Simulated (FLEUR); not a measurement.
NiS: equation of state with PBEsol

Crystal: NiS.

```
CELL_PARAMETERS angstrom
3.42500 0.00000 0.00000
-1.71250 2.96614 0.00000
0.00000 0.00000 5.34000
ATOMIC_POSITIONS crystal
Ni 0.00000 0.00000 0.50000
Ni 0.00000 0.00000 0.00000
S 0.66667 0.33333 0.75000
S 0.33333 0.66667 0.25000
```

- Program: FLEUR MaX-R8.1 (later development tree)
- Task: equation of state
- Functional: PBEsol
- Potentials or basis: all-electron
- Basis: FLAPW
- Kmax: 5.16 1/bohr
- k mesh: 9 × 9 × 5
- Occupations: fermi-dirac, width 0.05 eV
- Spin: collinear spin, program default start
- Gmax: 16 1/bohr
- Muffin-tin radii: Ni 2.15, S 1.9 bohr
- lmax: Ni 9, S 8
- lnonsphr: Ni 9, S 8
- Local orbitals a species: Ni 5, S 4

```
Equilibrium volume                        : 12.76 Å³/atom (rough: see the caveat)
Bulk modulus at fixed shape and positions : 159 GPa (rough)
```

Energy against volume, from the lowest point:
```csv
volume (Å³/atom),energy (meV/atom)
12.749,0.00
13.020,2.61
13.291,10.31
13.562,22.52
13.834,38.72
14.105,58.46
14.376,81.31
```

Caveat: the minimum lies near or beyond the end of the volumes run; the cell was scaled at fixed shape and fractional positions, which overstates the stiffness of a crystal with free parameters, most of all of layers and chains.
